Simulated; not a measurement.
# Ag: the effect of target pressure

The system is Ag.

```xyz
1
Lattice="-1.6557 1.6557 1.6557 1.6557 -1.6557 1.6557 1.6557 1.6557 -1.6557" Properties=species:S:1:pos:R:3 pbc="T T T"
Ag    0.0000    0.0000    0.0000
```

This isn't the form of Ag at room conditions, which is fcc.

Alike in all runs:

| Property | Result |
| --- | --- |
| Program | unnamed code |
| Task | relaxation of cell and atoms |
| Functional | PBEsol |
| Potentials or basis | all-electron LAPW, scalar-relativistic |
| Basis error allowed | 0.001 eV/atom |
| k mesh | 11 × 11 × 11 |
| Occupations | fermi-dirac, width 0.05 eV |
| Spin | no spin polarisation |

Each run relaxes the cell or the atoms first.

```csv
target pressure,relaxed volume (Å³/atom)
0 GPa,?
5 GPa,16.15
10 GPa,15.64
20 GPa,14.84
30 GPa,14.24
```

Task: What does the run with target pressure 0 GPa give?

Result: Relaxed volume 16.79 Å³/atom.

Worked out: In Murnaghan's law V^(-B') rises as a straight line in P. The other rows fit best with B' = 5.0, V0 = 16.79 Å³/atom and B0 = 117 GPa, which gives 16.79 Å³/atom at 0 GPa, against the run's 16.79.

Caveats: the volume moved by over 15 % (some runs).

Timing: 5 timed runs behind this (PBEsol cell relaxation) took 16 to 25 s of wall time each (median 23 s), on one thread of Arm Neoverse N1. Launch command: `dft run input.yaml --threads 1 --pin off --max-ram 3072MiB --backend cpu --events-out ev --progress --plain --runs-dir out`. The hosts were shared, so the times are rough. The program was a development build.
